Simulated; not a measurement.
**C: do energies and stresses tell the same story?**

Method: DFT PBE, scalar-relativistic, plane waves, PAW.

Settings: cutoff 420 eV, Γ-centred mesh 12×12×6 on the computed 4-atom cell, Gaussian smearing of 0.02 eV; no spin polarisation.

Relaxed cell: P6_3/mmc, a = 2.512 Å, b = 2.512 Å, c = 4.180 Å, α = 90.00°, β = 90.00°, γ = 120.00°, 4 atoms in the primitive cell.

Energies at zero smearing and pressures from the stress tensor, at volumes with shape and atoms relaxed:
```
V (Å³/atom) E − E(first) (meV/atom) P (GPa)
      5.367                     0.00    30.05
      5.538                   -23.29    13.96
      5.709                   -30.60     0.00
      5.880                   -23.96   -12.12
      6.052                    -5.24   -22.65
```

**Question.** Check P = −dE/dV between neighbouring volumes, and get the bulk modulus from the pressures alone.

**Answer.** With 1 eV/Å³ = 160.2 GPa:
| middle V (Å³/atom) | −ΔE/ΔV (GPa) | mean P (GPa) |
| --- | --- | --- |
| 5.452 | 21.785 | 22.004 |
| 5.624 | 6.836 | 6.981 |
| 5.795 | -6.209 | -6.061 |
| 5.966 | -17.509 | -17.383 |

The two differ by 0.22 GPa at most. The mean of two end pressures misses the average over a step by about ΔV² P″/12, up to 0.19 GPa here; with that taken off 0.03 GPa remains, from the finite cutoff, the mesh or the relaxation's tolerance. Around V = 5.709 Å³/atom, the two neighbours give B = −V ΔP/ΔV = 5.709 × 26.08 / 0.343 = 434.7 GPa, against B0 = 433.0 GPa from the Birch–Murnaghan fit of the energies.

Wall time of the runs with 4 atoms in the input, where recorded: PBE fixed-volume relaxation (7 runs), 4 to 5.2 s each on one thread of Arm Neoverse V2; PBE cell relaxation, 4.9 s on one thread of AMD EPYC 9R14 (Zen 4); PBE single point, 30 s on one thread of AMD EPYC 9R14 (Zen 4). This isn't a like-for-like benchmark. The hosts were shared, so the times are rough. The program was a development build.
